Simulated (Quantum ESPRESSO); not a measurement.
# Cu3N (Pm-3m) in Quantum ESPRESSO: a series of runs

The runs below take Cu3N through phonons, Wannier functions, with LDA.

Program: Quantum ESPRESSO 7.5. These are calculated values, not measurements. Logs are shortened: lines on timing, memory, paths and dates and some standing lists are left out, and cuts for length are marked.

## 1. The structure

Symmetry: Pm-3m, No. 221, cubic system. Conventional cell: a = 3.807 Å, b = 3.807 Å, c = 3.807 Å, α = 90.00°, β = 90.00°, γ = 90.00°. Cu (site symmetry 4/mmm) is surrounded by 2 N at 1.90 Å. Around N (site symmetry m-3m) lie 6 Cu at 1.90 Å.

## 2. Phonons, LDA

pw.in

```
&CONTROL
  calculation = 'scf'
  prefix = 'pwscf'
  outdir = './tmp'
  pseudo_dir = './pseudo'
  tprnfor = .true.
  tstress = .true.
  disk_io = 'low'
/
&SYSTEM
  ibrav = 0
  nat = 4
  ntyp = 2
  ecutwfc = 40
  ecutrho = 240
  nbnd = 42
  occupations = 'smearing'
  smearing = 'fd'
  degauss = 0.00367493
/
&ELECTRONS
  conv_thr = 8d-10
  electron_maxstep = 120
  mixing_beta = 0.5
/
ATOMIC_SPECIES
Cu    63.5460 Cu.LDA_PW-JTH.UPF
N     14.0070 N.LDA_PW-JTH.UPF
CELL_PARAMETERS angstrom
   3.8070000000    0.0000000000    0.0000000000
   0.0000000000    3.8070000000    0.0000000000
   0.0000000000    0.0000000000    3.8070000000
ATOMIC_POSITIONS crystal
Cu     0.0000000000    0.0000000000    0.5000000000
Cu     0.0000000000    0.5000000000    0.0000000000
Cu     0.5000000000    0.0000000000    0.0000000000
N      0.0000000000    0.0000000000    0.0000000000
K_POINTS automatic
6 6 6 1 1 1
```

relax.in

```
&CONTROL
  calculation = 'vc-relax'
  prefix = 'pwscf'
  outdir = './tmp'
  pseudo_dir = './pseudo'
  tprnfor = .true.
  tstress = .true.
  disk_io = 'low'
  nstep = 40
  forc_conv_thr = 0.0001
  etot_conv_thr = 1d-06
/
&SYSTEM
  ibrav = 0
  nat = 4
  ntyp = 2
  ecutwfc = 40
  ecutrho = 240
  nbnd = 42
  occupations = 'smearing'
  smearing = 'fd'
  degauss = 0.00367493
/
&ELECTRONS
  conv_thr = 8d-10
  electron_maxstep = 120
  mixing_beta = 0.5
/
&IONS
  ion_dynamics = 'bfgs'
/
&CELL
  cell_dynamics = 'bfgs'
  press = 0
  press_conv_thr = 0.2
/
ATOMIC_SPECIES
Cu    63.5460 Cu.LDA_PW-JTH.UPF
N     14.0070 N.LDA_PW-JTH.UPF
CELL_PARAMETERS angstrom
   3.8070000000    0.0000000000    0.0000000000
   0.0000000000    3.8070000000    0.0000000000
   0.0000000000    0.0000000000    3.8070000000
ATOMIC_POSITIONS crystal
Cu     0.0000000000    0.0000000000    0.5000000000
Cu     0.0000000000    0.5000000000    0.0000000000
Cu     0.5000000000    0.0000000000    0.0000000000
N      0.0000000000    0.0000000000    0.0000000000
K_POINTS automatic
6 6 6 1 1 1
```

scf2.in

```
&CONTROL
  calculation = 'scf'
  prefix = 'pwscf'
  outdir = './tmp'
  pseudo_dir = './pseudo'
  tprnfor = .true.
  tstress = .true.
  disk_io = 'low'
/
&SYSTEM
  ibrav = 0
  nat = 4
  ntyp = 2
  ecutwfc = 40
  ecutrho = 240
  nbnd = 42
  occupations = 'fixed'
/
&ELECTRONS
  conv_thr = 1d-13
  electron_maxstep = 120
  mixing_beta = 0.5
  startingpot = 'file'
  startingwfc = 'file'
/
ATOMIC_SPECIES
Cu    63.5460 Cu.LDA_PW-JTH.UPF
N     14.0070 N.LDA_PW-JTH.UPF
CELL_PARAMETERS angstrom
   3.7008723765    0.0000000000    0.0000000000
   0.0000000000    3.7008723765    0.0000000000
   0.0000000000    0.0000000000    3.7008723765
ATOMIC_POSITIONS crystal
Cu     0.0000000000    0.0000000000    0.5000000000
Cu     0.0000000000    0.5000000000    0.0000000000
Cu     0.5000000000    0.0000000000    0.0000000000
N      0.0000000000    0.0000000000    0.0000000000
K_POINTS automatic
6 6 6 1 1 1
```

ph.in

```
phonons of Cu3N
&INPUTPH
  prefix = 'pwscf'
  outdir = './tmp'
  tr2_ph = 1d-16
  fildyn = 'dyn'
  niter_ph = 60
  alpha_mix(1) = 0.7
  epsil = .true.
/
0.0000000000 0.0000000000 0.0000000000
```

dynmat.in

```
&INPUT
  fildyn = 'dyn'
  asr = 'crystal'
  lperm = .true.
  filout = 'dynmat.disp'
  fileig = 'dynmat.eig'
/
```

dynmat_lo.in

```
&INPUT
  fildyn = 'dyn'
  asr = 'crystal'
  filout = 'dynmat_lo.disp'
  fileig = 'dynmat_lo.eig'
  q(1) = 0
  q(2) = 0
  q(3) = 1
/
```

Potentials or basis: JTH 2.0 LDA.

Launch:

```console
OMP_NUM_THREADS=1 pw.x -in pw.in > pw.out
OMP_NUM_THREADS=1 pw.x -in relax.in > relax.out
OMP_NUM_THREADS=1 pw.x -in scf2.in > scf2.out
OMP_NUM_THREADS=1 ph.x -in ph.in > ph.out
OMP_NUM_THREADS=1 dynmat.x -in dynmat.in > dynmat.out
OMP_NUM_THREADS=1 dynmat.x -in dynmat_lo.in > dynmat_lo.out
```

pw.out:

```text
This program is part of the open-source Quantum ESPRESSO suite
     for quantum simulation of materials; please cite
         "P. Giannozzi et al., J. Phys.:Condens. Matter 21 395502 (2009);
         "P. Giannozzi et al., J. Phys.:Condens. Matter 29 465901 (2017);
         "P. Giannozzi et al., J. Chem. Phys. 152 154105 (2020);
     in publications or presentations arising from this work. More details at

     file Cu.LDA_PW-JTH.UPF: wavefunction(s)  3S 3P 0P 3D 0D renormalized
     file N.LDA_PW-JTH.UPF: wavefunction(s)  0S 0P renormalized
     Message from routine setup:
     using ibrav=0 with symmetry is DISCOURAGED, use correct ibrav instead

     G-vector sticks info
     --------------------
     sticks:   dense  smooth     PW     G-vecs:    dense   smooth      PW
     Sum         989     665    193                23439    12797    2103

     Using Slab Decomposition

     bravais-lattice index     =            0
     lattice parameter (alat)  =       7.1942  a.u.
     unit-cell volume          =     372.3447 (a.u.)^3
     number of atoms/cell      =            4
     number of atomic types    =            2
     number of electrons       =        62.00
     number of Kohn-Sham states=           42
     kinetic-energy cutoff     =      40.0000  Ry
     charge density cutoff     =     240.0000  Ry
     scf convergence threshold =      8.0E-10
     mixing beta               =       0.5000
     number of iterations used =            8  plain     mixing
     Exchange-correlation= SLA PW NOGX NOGC
                           (   1   4   0   0   0   0   0)

     celldm(1)=   7.194187  celldm(2)=   0.000000  celldm(3)=   0.000000
     celldm(4)=   0.000000  celldm(5)=   0.000000  celldm(6)=   0.000000

     crystal axes: (cart. coord. in units of alat)
               a(1) = (   1.000000   0.000000   0.000000 )
               a(2) = (   0.000000   1.000000   0.000000 )
               a(3) = (   0.000000   0.000000   1.000000 )

     reciprocal axes: (cart. coord. in units 2 pi/alat)
               b(1) = (  1.000000  0.000000  0.000000 )
               b(2) = (  0.000000  1.000000  0.000000 )
               b(3) = (  0.000000  0.000000  1.000000 )

     PseudoPot. # 1 for Cu read from file:
     Cu.LDA_PW-JTH.UPF
     Pseudo is Projector augmented-wave + core cor, Zval = 19.0
     Generated using ATOMPAW code
     Shape of augmentation charge: SINC**2
     Using radial grid of 1047 points,  6 beta functions with:
                l(1) =   0
                l(2) =   0
                l(3) =   1
                l(4) =   1
                l(5) =   2
                l(6) =   2
     Q(r) pseudized with 0 coefficients

     PseudoPot. # 2 for N  read from file:
     N.LDA_PW-JTH.UPF
     Pseudo is Projector augmented-wave + core cor, Zval =  5.0
     Generated using ATOMPAW code
     Shape of augmentation charge: SINC**2
     Using radial grid of  933 points,  4 beta functions with:
                l(1) =   0
                l(2) =   0
                l(3) =   1
                l(4) =   1
     Q(r) pseudized with 0 coefficients

     atomic species   valence    mass     pseudopotential
     Cu               19.00    63.54600     Cu( 1.00)
     N                 5.00    14.00700     N ( 1.00)

     48 Sym. Ops., with inversion, found

   Cartesian axes

     site n.     atom                  positions (alat units)
         1        Cu     tau(   1) = (   0.0000000   0.0000000   0.5000000  )
         2        Cu     tau(   2) = (   0.0000000   0.5000000   0.0000000  )
         3        Cu     tau(   3) = (   0.5000000   0.0000000   0.0000000  )
         4        N      tau(   4) = (   0.0000000   0.0000000   0.0000000  )

     number of k points=    10  Fermi-Dirac smearing, width (Ry)=  0.0037
                       cart. coord. in units 2pi/alat
        k(    1) = (   0.0833333   0.0833333   0.0833333), wk =   0.0740741
        k(    2) = (   0.0833333   0.0833333   0.2500000), wk =   0.2222222
        k(    3) = (   0.0833333   0.0833333   0.4166667), wk =   0.2222222
        k(    4) = (   0.0833333   0.2500000   0.2500000), wk =   0.2222222
        k(    5) = (   0.0833333   0.2500000   0.4166667), wk =   0.4444444
        k(    6) = (   0.0833333   0.4166667   0.4166667), wk =   0.2222222
        k(    7) = (   0.2500000   0.2500000   0.2500000), wk =   0.0740741
        k(    8) = (   0.2500000   0.2500000   0.4166667), wk =   0.2222222
        k(    9) = (   0.2500000   0.4166667   0.4166667), wk =   0.2222222
        k(   10) = (   0.4166667   0.4166667   0.4166667), wk =   0.0740741

     Dense  grid:    23439 G-vectors     FFT dimensions: (  36,  36,  36)

     Smooth grid:    12797 G-vectors     FFT dimensions: (  30,  30,  30)

     Check: negative core charge=   -0.000015

     Initial potential from superposition of free atoms

     starting charge      61.9994, renormalised to      62.0000
     Starting wfcs are   62 randomized atomic wfcs

     Self-consistent Calculation

     iteration #  1     ecut=    40.00 Ry     beta= 0.50
     Davidson diagonalization with overlap
     ethr =  1.00E-02,  avg # of iterations =  6.6

     total energy              =   -1471.50847941 Ry
     estimated scf accuracy    <       1.52018587 Ry

     iteration #  2     ecut=    40.00 Ry     beta= 0.50
     Davidson diagonalization with overlap
     ethr =  2.45E-03,  avg # of iterations =  2.3

     total energy              =   -1472.06947638 Ry
     estimated scf accuracy    <       1.85529432 Ry

     iteration #  3     ecut=    40.00 Ry     beta= 0.50
     Davidson diagonalization with overlap
     ethr =  2.45E-03,  avg # of iterations =  2.0

     total energy              =   -1472.53094959 Ry
     estimated scf accuracy    <       0.00744575 Ry

     iteration #  4     ecut=    40.00 Ry     beta= 0.50
     Davidson diagonalization with overlap
     ethr =  1.20E-05,  avg # of iterations =  4.6

     total energy              =   -1472.53279623 Ry
     estimated scf accuracy    <       0.00170872 Ry

     iteration #  5     ecut=    40.00 Ry     beta= 0.50
     Davidson diagonalization with overlap
     ethr =  2.76E-06,  avg # of iterations =  2.7
[... 29 lines left out ...]
     total energy              =   -1472.53336479 Ry
     estimated scf accuracy    <       0.00000002 Ry

     iteration # 10     ecut=    40.00 Ry     beta= 0.50
     Davidson diagonalization with overlap
     ethr =  2.49E-11,  avg # of iterations =  2.8

     total energy              =   -1472.53336480 Ry
     estimated scf accuracy    <          8.4E-09 Ry

     iteration # 11     ecut=    40.00 Ry     beta= 0.50
     Davidson diagonalization with overlap
     ethr =  1.36E-11,  avg # of iterations =  2.0

     total energy              =   -1472.53336480 Ry
     estimated scf accuracy    <          5.4E-09 Ry

     iteration # 12     ecut=    40.00 Ry     beta= 0.50
     Davidson diagonalization with overlap
     ethr =  8.75E-12,  avg # of iterations =  2.0

     End of self-consistent calculation

          k = 0.0833 0.0833 0.0833 (  1596 PWs)   bands (ev):

   -98.9903 -98.9837 -98.9837 -57.0240 -57.0201 -57.0201 -56.7162 -56.7155
   -56.7155 -56.7122 -56.7122 -56.7099  -3.8441   7.3067   7.5332   7.5332
     7.9327   8.9900   8.9900   9.1068   9.3631   9.3631  10.3107  10.3107
    10.3964  10.4590  10.4590  10.8963  10.9931  11.0818  11.0818  14.1021
    17.6276  17.6276  18.9070  20.2472  20.2472  23.5919  23.5919  25.2690
    26.0350  28.0892

          k = 0.0833 0.0833 0.2500 (  1594 PWs)   bands (ev):

   -98.9895 -98.9844 -98.9837 -57.0269 -57.0197 -57.0165 -56.7182 -56.7166
   -56.7149 -56.7124 -56.7114 -56.7096  -3.6635   6.2397   7.2280   7.2464
     8.2052   9.0389   9.3011   9.3566   9.3703   9.5754  10.2369  10.3139
    10.4237  10.4649  10.5053  10.7849  10.9334  11.2874  11.3284  14.5458
    16.5683  17.8518  19.1381  20.2894  21.8697  22.1023  22.6373  24.4129
    26.7845  28.1330

          k = 0.0833 0.0833 0.4167 (  1592 PWs)   bands (ev):

   -98.9884 -98.9856 -98.9836 -57.0283 -57.0194 -57.0142 -56.7203 -56.7174
   -56.7147 -56.7125 -56.7112 -56.7085  -3.4662   5.3255   7.0354   7.0479
     8.7801   9.0989   9.2833   9.5138   9.5176   9.8702  10.1585  10.2171
    10.2787  10.4659  10.5247  10.6344  10.8870  11.3695  11.5707  14.7108
    16.0553  18.2693  19.5386  19.8613  21.4961  21.8030  22.9857  24.2306
    26.8131  28.4698

          k = 0.0833 0.2500 0.2500 (  1589 PWs)   bands (ev):

   -98.9888 -98.9847 -98.9841 -57.0329 -57.0185 -57.0107 -56.7231 -56.7172
   -56.7169 -56.7110 -56.7105 -56.7053  -3.4816   6.1427   6.1434   7.0147
     8.5516   9.2584   9.4151   9.4871   9.4971   9.6777  10.1662  10.2076
    10.3173  10.5406  10.5680  10.6124  10.8714  11.5999  11.6097  15.0678
    16.2385  17.1437  19.1143  19.8538  21.6939  21.9582  23.9437  25.6031
    25.6996  27.9349
[... 30 lines left out ...]
   -98.9873 -98.9856 -98.9847 -57.0454 -57.0103 -57.0051 -56.7273 -56.7253
   -56.7226 -56.7055 -56.7029 -56.7018  -3.0952   5.2069   5.9014   5.9656
     9.2865   9.4715   9.5390   9.6706   9.7768   9.9952  10.0052  10.0970
    10.2448  10.4065  10.5781  10.7368  10.8895  11.6806  12.3048  15.3082
    15.7973  16.1913  18.4641  19.5759  20.3361  22.6022  25.6157  26.4471
    26.9485  27.7690

          k = 0.2500 0.4167 0.4167 (  1594 PWs)   bands (ev):

   -98.9866 -98.9857 -98.9853 -57.0515 -57.0079 -57.0016 -56.7309 -56.7264
   -56.7263 -56.7026 -56.7025 -56.6984  -2.8896   5.1379   5.1493   5.8286
     9.3556   9.5882   9.6326   9.7361   9.8079   9.9845  10.0271  10.2480
    10.2761  10.4404  10.6378  10.8364  11.3035  11.9109  12.4452  13.9714
    15.8232  15.9408  18.2484  20.2383  20.5969  21.1613  25.6720  27.5583
    28.1923  29.1222

          k = 0.4167 0.4167 0.4167 (  1586 PWs)   bands (ev):

   -98.9862 -98.9857 -98.9857 -57.0577 -57.0014 -57.0014 -56.7308 -56.7304
   -56.7304 -56.6984 -56.6984 -56.6980  -2.6790   5.0647   5.0647   5.0892
     9.2243   9.6916   9.7373   9.7373   9.8149   9.8149   9.8681  10.5773
    10.5773  10.7485  10.7485  10.9342  11.7877  12.4899  12.4899  14.2658
    14.2658  14.4283  19.5414  19.9677  20.5518  20.5518  24.5032  29.3480
    29.3480  31.4295

     the Fermi energy is    13.1034 ev

!    total energy              =   -1472.53336480 Ry
     total all-electron energy =     -1472.533365 Ry
     estimated scf accuracy    <          8.2E-12 Ry
     smearing contrib. (-TS)   =      -0.00000011 Ry
     internal energy E=F+TS    =   -1472.53336469 Ry

     The total energy is F=E-TS. E is the sum of the following terms:
     one-electron contribution =    -976.44625490 Ry
     hartree contribution      =     348.57903735 Ry
     xc contribution           =     -98.93443809 Ry
     ewald contribution        =    -619.96559689 Ry
     one-center paw contrib.   =    -125.76611216 Ry

     convergence has been achieved in  12 iterations

     Forces acting on atoms (cartesian axes, Ry/au):

     atom    1 type  1   force =     0.00000000    0.00000000    0.00000000
     atom    2 type  1   force =     0.00000000    0.00000000    0.00000000
     atom    3 type  1   force =     0.00000000    0.00000000    0.00000000
     atom    4 type  2   force =     0.00000000    0.00000000    0.00000000

     Total force =     0.000000     Total SCF correction =     0.000000

     Computing stress (Cartesian axis) and pressure

          total   stress  (Ry/bohr**3)                   (kbar)     P=     -130.66
  -0.00088818   0.00000000   0.00000000         -130.66        0.00        0.00
   0.00000000  -0.00088818   0.00000000            0.00     -130.66        0.00
   0.00000000   0.00000000  -0.00088818            0.00        0.00     -130.66

=------------------------------------------------------------------------------=
   JOB DONE.
=------------------------------------------------------------------------------=
```

It took 14 min on 1 thread of Intel Xeon Platinum 8259CL at 2.50GHz (Skylake/Cascade Lake), shared host; peak memory 0.14 GiB.

Results:

```
Free energy                                             : -20034.9165 eV
Electronic dielectric tensor (diagonal)                 : 11.07
Born charges (mean of the diagonal)                     : Cu +0.35; N -0.98 e
Highest phonon frequency at Γ, LO-TO splitting left out : 734 cm⁻¹
Static dielectric tensor (diagonal)                     : 11.25
```

Phonon frequencies in cm⁻¹ (negative: imaginary):
```
              q point                                frequencies
(0.000, 0.000, 0.000)  -6 -6 -6 94 94 94 155 155 155 734 734 734
```

Electronic dielectric tensor:
```
11.07  0.00  0.00
 0.00 11.07  0.00
 0.00  0.00 11.07
```

Born effective charge tensors (e):
atom 1, Cu
```
-0.07  0.00  0.00
 0.00 -0.07  0.00
 0.00  0.00  1.20
```
atom 2, Cu
```
-0.07  0.00  0.00
 0.00  1.20  0.00
 0.00  0.00 -0.07
```
atom 3, Cu
```
 1.20  0.00  0.00
 0.00 -0.07  0.00
 0.00  0.00 -0.07
```
atom 4, N
```
-0.98  0.00  0.00
 0.00 -0.98  0.00
 0.00  0.00 -0.98
```

Optical modes at Γ, degenerate ones joined, polar ones without the macroscopic field:
```tsv
cm⁻¹	components	symmetry	active in	IR intensity, summed ((D/Å)²/amu)
94	3	T2u	silent	0.00
156	3	T1u	IR	0.03
734	3	T1u	IR	6.42
```

Zone-centre frequencies without and with the macroscopic field along z (cm⁻¹):
```
                   optical modes in rising order
       without  94 94 94 156 156 156 734 734 734
with the field  94 94 94 156 156 156 734 734 740
```

Static dielectric tensor, electrons and zone-centre modes:
```
11.25  0.00  0.00
 0.00 11.25  0.00
 0.00  0.00 11.25
```

Caveat: the cutoff is too short for stress, so the log's stress isn't used; the cutoff is low for these files, which shifts pressure and relaxed volume; the Born charges break their sum rule by 0.08 e, a sign of too thin a mesh.

(Part 1 of 2 ends here.)
